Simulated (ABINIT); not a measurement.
The system is SiC (Moissanite 3C).

```
Si C
1.0
     0.00000    2.17900    2.17900
     2.17900    0.00000    2.17900
     2.17900    2.17900    0.00000
Si C
1 1
Direct
  0.00000 0.00000 0.00000
  0.75000 0.75000 0.75000
```

Base run:

| Quantity | Value |
| --- | --- |
| Program | ABINIT 10.8.3 (patched build) |
| Functional | LDA |
| Potentials or basis | PseudoDojo NC SR LDA v0.4 stringent |
| Cutoff | 1116 eV |
| k mesh | 10 × 10 × 10 |
| Occupations | fermi-dirac, width 0.05 eV |
| Spin | no spin polarisation |

Its results: band gap on the k mesh 1.33 eV, indirect (least direct gap 4.53 eV); pressure -4.9 GPa.

**Question.** The run is repeated on the same cell with these changes: functional from LDA to revPBE; potentials or basis from PseudoDojo NC SR LDA v0.4 stringent to JTH PAW PBE v2.0; cutoff from 1116 eV to 544 eV. What comes out?

**Answer.** Band gap on the k mesh 1.37 eV, indirect (least direct gap 4.58 eV); pressure 5.0 GPa.

Caveats: the PAW data sets were made with another functional, which shifts forces and pressure a little (some runs).

Not every run made on this cell is shown here.

Wall-clock times with 2 atoms in the input: revPBE band structure, 26 s on one thread of Arm Neoverse V1; LDA band structure, 42 s on one thread of Arm Neoverse V2. Launch command: `abinit run.abi > log 2>&1`. This isn't a like-for-like benchmark. The hosts were shared with other jobs.
